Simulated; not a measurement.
TiOs (Pm-3m) under several functionals

Plane-wave DFT with scalar-relativistic PAW potentials. The same structure was relaxed (cell and atoms, symmetry kept) in separate runs at each level. No spin polarisation.

How do the levels PBE, PBEsol, r2SCAN compare?

| level | cutoff (eV) | k mesh | V (Å³/atom) | a (Å) | B0 (GPa) |
| --- | --- | --- | --- | --- | --- |
| PBEsol | 420 | 14×14×14 | 14.355 | 3.062 | – |
| r2SCAN | 500 | 14×14×14 | 14.622 | 3.081 | – |
| PBE | 420 | 14×14×14 | 14.820 | 3.095 | 246 |

The usual order of volumes, PBEsol < PBE, holds here (14.355, 14.820 Å³/atom). As a rule PBEsol, built on the gradient expansion of slowly varying densities, lies between LDA and PBE; PBE's stronger gradient term for exchange weakens bonds. r2SCAN lies 1.3 % under PBE in volume.

Spin–orbit coupling is left out, which can shift energies with elements as heavy as these.

Run times: 10 of the runs behind this (inputs of 2 atoms) needed 2.8 to 35 s of wall time each (median 3.8 s), on 1 to 4 threads of Arm Neoverse V1 or Intel Xeon Platinum 8259CL (Skylake/Cascade Lake). The hosts were shared, so the times are rough. The program was a development build.
